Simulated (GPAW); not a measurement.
Crystal: BN.

```
CELL_PARAMETERS angstrom
0.00000 1.81300 1.81300
1.81300 0.00000 1.81300
1.81300 1.81300 0.00000
ATOMIC_POSITIONS crystal
N 0.25000 0.25000 0.25000
B 0.00000 0.00000 0.00000
```

The cell is a database's computed one.

* Program: GPAW 26.7.0
* Task: relaxation of cell and atoms
* Functional: revPBE
* Dispersion: D3(BJ)
* Potentials or basis: the program's PAW data sets (release 1.2.1) made for this functional
* Cutoff: 800 eV
* Basis: pw
* k mesh: 13 × 13 × 13
* Occupations: fermi-dirac, width 0.05 eV
* Spin: no spin polarisation

At the start: pressure -8.6 GPa; volume 5.96 Å³/atom.

How do energy, volume and symmetry change on relaxing?

Over 3 steps the energy falls by 2.6 meV/atom and the volume is 5.82 Å³/atom (-2.3 %); space group F-43m (No. 216, to 0.05 Å).

The path:
```csv
step,energy change (eV),largest force (eV/Å),pressure (GPa),volume (Å³)
1,0.0000,0.0000,-8.56,11.92
2,-0.0031,0.0000,-6.11,11.84
3,-0.0052,0.0000,0.11,11.64
```

Final structure:
```xyz
2
Lattice="0.0000 1.7989 1.7989 1.7989 0.0000 1.7989 1.7989 1.7989 0.0000" Properties=species:S:1:pos:R:3 pbc="T T T"
N     0.8994    0.8994    0.8994
B     0.0000    0.0000    0.0000
```

Caveat: the real-space grid changes only in steps as the cell moves.

The revPBE+D3(BJ) cell relaxation behind this (2 atoms in its input) needed 32 s of wall time on one thread of Arm Neoverse V2. The host was shared, so the time is rough.
